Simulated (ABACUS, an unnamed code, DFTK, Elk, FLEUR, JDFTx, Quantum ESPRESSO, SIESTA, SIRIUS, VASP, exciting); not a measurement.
# One calculation of Mo, 12 ways

```
Mo
1.0
    -1.58381    1.58381    1.58381
     1.58381   -1.58381    1.58381
     1.58381    1.58381   -1.58381
Mo
1
Direct
  0.00000 0.00000 0.00000
```

Alike in all runs: task equation of state; functional PBEsol; k mesh 12 × 12 × 12; occupations fermi-dirac, width 0.05 eV; no spin polarisation; no spin-orbit coupling.

```csv
program and potentials,plane-wave cutoff (eV),notes,equilibrium volume (Å³/atom),bulk modulus (GPa)
"ABACUS, PseudoDojo NC SR 0.4.1 PBEsol standard, plane waves",1102,-,15.34,283.2
"JDFTx, PseudoDojo-SR-PBEsol-0.4.1-standard with smoothed tails",1088,-,15.34,283.2
"Quantum ESPRESSO, GBRV 1.5 PBEsol",612,-,15.30,283.6
"DFTK, PseudoDojo SR PBEsol 0.4.1 standard (PBEsol)",1088,-,15.34,283.2
"Elk, all-electron APW+lo, large basis",-,-,15.32,283.6
"FLEUR, all-electron, FLAPW",-,-,15.32,282.7
"SIESTA, files PseudoDojo sr-pbesol-0.4.1-standard, DZP (energy shift 0.003 Ry; two zetas on semicore shells)",-,atomic basis,15.51,285.8
"unnamed code, all-electron LAPW, scalar-relativistic",-,-,15.32,283.3
"exciting, all-electron LAPW+lo, shipped species files, valence relativity iora*",-,-,15.34,287.3
"VASP, PBE PAW files Mo_sv, 520 eV",520,potentials made for PBE,15.35,283.5
"SIRIUS, all-electron FP-LAPW, apw+lo standard",-,-,15.31,282.0
"SIRIUS, PseudoDojo 0.4.1 PBEsol standard (scalar relativistic)",1102,-,15.34,283.2
```

The equilibrium volume spans 15.30 (Quantum ESPRESSO, GBRV 1.5 PBEsol) to 15.51 Å³/atom (SIESTA, files PseudoDojo sr-pbesol-0.4.1-standard, DZP (energy shift 0.003 Ry; two zetas on semicore shells)), with all-electron results at 15.31 to 15.34. The bulk modulus spans 282.0 (SIRIUS, all-electron FP-LAPW, apw+lo standard) to 287.3 GPa (exciting, all-electron LAPW+lo, shipped species files, valence relativity iora*), with all-electron results at 282.0 to 287.3. Rows in atomic bases carry the error of their basis and grid, which can be large. For a metal such a mesh isn't converged, which the comparison doesn't need.

Differences between rows come from potentials, basis sets and numerical settings, since the functional is the same but for its coding. Runs on potential files found faulty are left out.

The four plane-wave runs with PseudoDojo potentials agree at 15.34 Å³/atom and 283.2 GPa, so the choice of code hardly matters once the potential is fixed. SIESTA uses the same potential family but gives 15.51 Å³/atom, which points to its finite atomic-orbital basis. Its bulk modulus is also higher, although a larger volume normally softens a metal, so the basis error probably varies with compression rather than simply shifting the minimum. The exciting run differs in stiffness but not in volume, and its relativistic treatment and basis can't be separated as causes. The PBE-made VASP potential stays close to the all-electron volumes, suggesting little core-valence inconsistency here, though errors may cancel.

The small volume and high stiffness common to all rows reflect molybdenum's nearly half-filled d band, where bonding states are mostly occupied and antibonding ones mostly empty. Agreement between codes tests numerical reproducibility, not the accuracy of PBEsol for real molybdenum.

Cost: PBEsol equation of state in Quantum ESPRESSO, 38 s on 2 MPI ranks. Time covers all that its run computed. The hosts were shared with other jobs. The unnamed code was a development build. Quantum ESPRESSO was version 7.5.
